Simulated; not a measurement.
# LaBi: energy and pressure over a range of volumes

An exercise on one series of results from a longer session: the logs are not shown, and one member is left open.

The COD entry's cell or inner coordinates are ideal or old and differ from later refinements, so a difference from it is no clean test against experiment.

Method: DFT PBE, scalar-relativistic.

## The starting structure

Symmetry: Fm-3m, No. 225, cubic system. The conventional cell has a = 6.565 Å, b = 6.565 Å, c = 6.565 Å, α = 90.00°, β = 90.00°, γ = 90.00°. Around La (site symmetry m-3m) lie 6 Bi at 3.28 Å. Bi (site symmetry m-3m) has 6 La at 3.28 Å as nearest neighbours.

Structure file:

```cif
data_structure
_symmetry_space_group_name_H-M 'P 1'
_symmetry_Int_Tables_number 1
_cell_length_a 4.6422
_cell_length_b 4.6422
_cell_length_c 4.6422
_cell_angle_alpha 60.000
_cell_angle_beta 60.000
_cell_angle_gamma 60.000
_cell_volume 70.74
loop_
_atom_site_label
_atom_site_type_symbol
_atom_site_fract_x
_atom_site_fract_y
_atom_site_fract_z
_atom_site_occupancy
La1 La 0.00000 0.00000 0.00000 1
Bi1 Bi 0.50000 0.50000 0.50000 1
```

The cell is a deposited one (Crystallography Open Database entry 9008657); the temperature and pressure of the measurement aren't taken into account, and nothing was relaxed.

Atoms are numbered in the order of the input: La1, Bi2.

Set-up of the first run:

input.yaml reads:

```yaml
crystal:
  lattice:
    - [0.0, 3.2160614234, 3.2160614234]
    - [3.2160614234, 0.0, 3.2160614234]
    - [3.2160614234, 3.2160614234, 0.0]
  atoms:
    - { symbol: La, position: [0.0, 0.0, 0.0] }
    - { symbol: Bi, position: [0.5, 0.5, 0.5] }
kpoints:
  mp_grid: { grid: [10, 10, 10] }
scf:
  occupations: { method: fermi_dirac, width: 0.03 }
hamiltonian:
  xc: pbe
  pseudopotentials: { kind: all_electron, lapw: { basis_error: 0.00025 } }
output:
  forces: true
  stress: true
  eigenvalues: true
```

Steps of the session up to this table: Volume × 0.9405, LAPW; Volume × 0.9405, PAW; Volume × 0.9405, crystal datasets; Volume × 0.98, LAPW; Volume × 0.98, PAW; Volume × 1.02, LAPW; Volume × 1.02, PAW; Volume × 1.06, LAPW; Volume × 1.06, PAW; Volume × 1.06, crystal datasets.

One of the session's tables, all rows but one given; the rest of the session is left out.

It belongs to the step «Fits». 

| method | volume (Å³/atom) | pressure (GPa) |
| --- | --- | --- |
| LAPW | 33.264 | 6.22 |
| LAPW | 34.661 | ? |
| LAPW | 35.368 | 2.28 |
| LAPW | 36.076 | 1.20 |
| LAPW | 37.490 | -0.67 |
| PAW | 33.264 | 6.19 |
| PAW | 34.661 | 3.45 |
| PAW | 35.368 | 2.26 |
| PAW | 36.076 | 1.18 |
| PAW | 37.490 | -0.68 |
| crystal datasets | 33.264 | 6.22 |
| crystal datasets | 35.368 | 2.28 |
| crystal datasets | 37.490 | -0.67 |

Estimate the missing values for LAPW, 34.661.

As computed: pressure (GPa): 3.48. In the column «pressure (GPa)» it lies between PAW, 34.661 (3.45) and PAW, 33.264 (6.19).

To keep in mind: Warnings in the runs' records: gradients without spin orbit, crystal datasets made.

Time and hardware: 13 timed runs behind this (inputs of 2 atoms) took 5.4 to 28 s of wall time each (median 14 s), on one thread (processor not recorded). The program was a development build.
